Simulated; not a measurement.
COS in its lowest state found on the top face of a (100) slab of Nb (Im-3m (No. 229)), 4 planes, outer planes Nb (top) and Nb (bottom); 1 a cell of 42.69 Å², its atoms last:

```yaml
crystal:
  lattice:
    - [6.53347, 0.00000, 0.00000]
    - [0.00000, 6.53347, 0.00000]
    - [0.00000, 0.00000, 25.64640]
  atoms:
    - { symbol: Nb, position: [0.25000, 0.75000, 0.31193] }
    - { symbol: Nb, position: [0.25000, 0.25000, 0.31193] }
    - { symbol: Nb, position: [0.75000, 0.75000, 0.31193] }
    - { symbol: Nb, position: [0.75000, 0.25000, 0.31193] }
    - { symbol: Nb, position: [0.50000, 0.50000, 0.37562] }
    - { symbol: Nb, position: [0.50000, 0.00000, 0.37562] }
    - { symbol: Nb, position: [0.00000, 0.50000, 0.37562] }
    - { symbol: Nb, position: [0.00000, 0.00000, 0.37562] }
    - { symbol: Nb, position: [0.75314, 0.24986, 0.43712] }
    - { symbol: Nb, position: [0.74596, 0.75014, 0.43790] }
    - { symbol: Nb, position: [0.24985, 0.24999, 0.43761] }
    - { symbol: Nb, position: [0.24785, 0.74993, 0.43888] }
    - { symbol: Nb, position: [0.98605, 0.99040, 0.50449] }
    - { symbol: Nb, position: [0.98591, 0.50970, 0.50443] }
    - { symbol: Nb, position: [0.50307, 0.01144, 0.50246] }
    - { symbol: Nb, position: [0.50467, 0.48870, 0.50254] }
    - { symbol: O, position: [0.56447, 0.24979, 0.55632] }
    - { symbol: C, position: [0.75941, 0.24997, 0.53049] }
    - { symbol: S, position: [0.98066, 0.25025, 0.57525] }
```

Theory: DFT PBE+D3(BJ), scalar-relativistic, plane waves, PAW. Plane waves to 420 eV, a k mesh through Γ of 3×3×1 on the computed 19-atom cell and Gaussian smearing (0.10 eV); no spin polarisation. A dipole correction removes the field between periodic images along c.

The clean top face has a work function of 3.67 eV. Adsorption changes the slab's dipole along +c by Δp = -0.1320 e·Å a cell (-0.63 D an adsorbate).

**Question.** What change of work function does the Helmholtz equation give?

**Answer.** A sheet of dipoles makes a step in an electron's potential energy of −e·Δp/(ε0·A), and e/ε0 = 180.95 eV·Å for Δp in e·Å: −180.95 × (-0.1320)/42.69 = +0.56 eV. This is the change of φ(top) − φ(bottom). If the bottom face is unmoved, φ(top) becomes 4.23 eV.

**Question.** How does that compare with the calculation?

**Answer.** φ(top) changes by +0.60 eV and φ(bottom) by +0.04 eV, so their difference changes by +0.56 eV. The bottom face hardly moves.

**Question.** What does the sign say about the electrons?

**Answer.** The change of dipole points into the surface (negative end outward), so the work function rises. The molecule's own dipole can set this sign. Δp also holds the adsorbate's own dipole and the moves of the surface atoms, so it isn't a charge transfer alone.

Spin polarisation was left out, and a magnetic state may lie lower.

Wall-clock times, where recorded: PBE+D3(BJ) cell relaxation, 1.7 s; PBE+D3(BJ) single point (3 runs, 3 to 19 atoms), 3.2 to 20 s each; PBE+D3(BJ) relaxation (4 runs, 3 to 19 atoms), 15 s to 11 min each. They ran on 4 threads of various Arm Neoverse and Intel Xeon processors. Launch command of the longest: `dft run input.yaml --threads 4 --pin off --max-ram 12288MiB --backend cpu --events-out ev --progress --plain --runs-dir out`. The times give a sense of scale, and aren't a controlled comparison. The hosts were shared with other jobs. The program was a development build.
